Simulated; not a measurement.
## Fe₃Pt: converged, but where?

Fe₃Pt is taken as a measured crystal structure (space group Pm-3m, primitive cell doubled), 8 atoms in the cell. Source: COD entry 1523353, which need not be the ambient phase.

Theory: DFT, PBE, PAW, plane waves, scalar-relativistic.

```yaml
crystal:
  lattice:
    - [-3.73, 0.0, -3.73]
    - [0.0, -3.73, 0.0]
    - [-3.73, 0.0, 3.73]
  atoms:
    - { symbol: Fe, position: [0.75, 0.5, 0.25], spin: 4.0 }
    - { symbol: Fe, position: [0.25, 0.5, 0.75], spin: 4.0 }
    - { symbol: Fe, position: [0.0, 0.0, 0.5], spin: 4.0 }
    - { symbol: Fe, position: [0.5, 0.0, 0.0], spin: 4.0 }
    - { symbol: Fe, position: [0.75, 0.5, 0.75], spin: -4.0 }
    - { symbol: Fe, position: [0.25, 0.5, 0.25], spin: -4.0 }
    - { symbol: Pt, position: [0.0, 0.0, 0.0] }
    - { symbol: Pt, position: [0.5, 0.0, 0.5] }
magnetization:
  spin_polarized: true
hamiltonian:
  xc: pbe
  pseudopotentials: { kind: paw }
basis:
  ecutwfc: 420
kpoints:
  mp_grid: { grid: [4, 6, 4] }
scf:
  occupations: { method: fermi_dirac, width: 0.1 }
  lower_state_search: "off"
output:
  forces: true
  stress: true
```

It took 33 s on 2 threads of Arm Neoverse V2, on a shared host, peak memory 0.68 GiB.

The end of the output:

```
SCF converged after 26 iterations
Magnetization: 5.3317 μB (68.6659 up, 63.3341 down)
Absolute magnetization: 14.8406 μB (∫|ρ↑−ρ↓|, with the PAW one-centre terms)
Spin contamination: 4.2839 ħ² per cell (⟨S²⟩ above its minimum at these occupations)
Per-site moments (μB) at R_I (Å): [(2.4266, 1.0879), (2.4266, 1.0879), (2.4330, 1.0879), (2.4330, 1.0879), (-2.2242, 1.0879), (-2.2242, 1.0879), (0.1154, 1.0879), (0.1154, 1.0879)]
Free energy (F): -51928.904166 eV
Harris-Foulkes:  -51928.904166 eV  (|F-HF|=5.59e-9)
Internal energy: -51928.452162 eV  (E = F + TS)
E sigma→0 (E₀):  -51928.678164 eV
Entropy (-TS):   -0.452004 eV (-56.500 meV/atom)
Fermi energy:    19.304064 eV
--- Forces (eV/Å), atoms counted from 1 ---
  atom   1  Fe     0.00000000     0.00000000     0.00000000
  atom   2  Fe     0.00000000     0.00000000     0.00000000
  atom   3  Fe    -0.00000000     0.00000000     0.00000000
  atom   4  Fe    -0.00000000     0.00000000     0.00000000
  atom   5  Fe     0.00000000     0.00000000     0.00000000
  atom   6  Fe     0.00000000     0.00000000     0.00000000
  atom   7  Pt    -0.00000000     0.00000000     0.00000000
  atom   8  Pt    -0.00000000     0.00000000     0.00000000
--- Stress (GPa, compression-positive) ---
       -7.424308       0.000000      -0.000000
        0.000000      -7.737260       0.000000
        0.000000       0.000000       0.499091
  P = ⅓ Tr σ = -4.8875 GPa (-48.875 kbar)
```

Site moments are taken inside atomic spheres and don't add up to the total.

Q: The run converged. Is this the lowest state of the cell, and if not, what lies lower and how is it reached?

A: No. A state 92.4 meV/atom (0.739 eV per cell) lower exists in this cell: ferromagnetic, site moments Fe1 2.77, Fe2 2.77, Fe3 2.77, Fe4 2.77, Fe5 2.77, Fe6 2.77, Pt7 0.41, Pt8 0.41 μB, total 17.16 μB per cell, no gap on the k-mesh. It was reached from: parallel moments, default search for lower states [Fe1 4.00, Fe2 4.00, Fe3 4.00, Fe4 4.00, Fe5 4.00, Fe6 4.00 μB]; spin on, no moments given (the program may seed its own), plain SCF. The wrong state matters: the pressure is 1.7 GPa there against -4.9 GPa here. This multiple of the primitive cell fits some opposed orders; other multiples fit others. “Lowest” means lowest among the runs made in this cell. Sign patterns typed on Fe1 Fe2 Fe3 Fe4 Fe5 Fe6: ++++++, ++++--, +--++-, ++----, 0000+0; other orders that fit weren't typed.
